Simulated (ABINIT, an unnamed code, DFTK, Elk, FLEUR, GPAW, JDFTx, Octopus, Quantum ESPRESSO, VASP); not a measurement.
NaCl: 11 runs at one level of theory

```xyz
2
Lattice="0.0000 2.7941 2.7941 2.7941 0.0000 2.7941 2.7941 2.7941 0.0000" Properties=species:S:1:pos:R:3 pbc="T T T"
Cl    2.7941    2.7941    2.7941
Na    0.0000    0.0000    0.0000
```

The cell is a database's computed one, not the measured one.

Alike in all runs: task single point; functional PBE; k mesh 8 × 8 × 8; occupations fermi-dirac, width 0.05 eV; no spin polarisation; no spin-orbit coupling. Pressure is positive in compression and, in plane waves, holds the error of the finite cutoff, which the unnamed code's Pulay term estimates and takes out.

```tsv
program and potentials	plane-wave cutoff (eV)	notes	band gap (eV)	pressure (GPa)
VASP, PBE PAW files Cl, Na_pv, 520 eV	520	7 valence electrons an atom on average	5.22	1.52
unnamed code, unnamed-code PAW (earlier soft set)	420	8 valence electrons an atom on average	5.22	1.55
Quantum ESPRESSO, SSSP 1.3 efficiency PBE	748	8 valence electrons an atom on average	5.21	1.67
JDFTx, PseudoDojo-SR-PBE-0.5-standard	1197	8 valence electrons an atom on average	?	?
GPAW, GPAW PAW data sets (gpaw-data 1.2.1)	800	7 valence electrons an atom on average	5.22	1.52
ABINIT, JTH PAW PBE v2.0	1088	8 valence electrons an atom on average	5.21	1.74
Elk, all-electron APW+lo, large basis	-	-	5.22	-
FLEUR, all-electron, FLAPW	-	-	5.22	-
Octopus, pseudodojo_pbe (PseudoDojo 0.5, PBE)	-	8 valence electrons an atom on average	5.22	-
DFTK, PseudoDojo SR PBE 0.4.1 standard (PBE)	1197	8 valence electrons an atom on average	5.22	1.58
unnamed code, all-electron LAPW, scalar-relativistic	-	-	5.22	1.56
```

**Question.** Estimate from the other rows what the run with JDFTx, PseudoDojo-SR-PBE-0.5-standard gave.

**Answer.** Band gap 5.22 eV; pressure 1.57 GPa. The other rows, which needn't bracket it: band gap 5.21 to 5.22; pressure 1.52 to 1.74.

Time and hardware: 11 timed runs behind this (inputs of 2 atoms), on 1 to 4 threads of various AMD EPYC, Arm Neoverse and Intel Xeon processors. Of these: PBE single point in the unnamed code (2 runs), 0.92 to 3.4 s each on one thread. The hosts were shared, and the unnamed code was a development build.
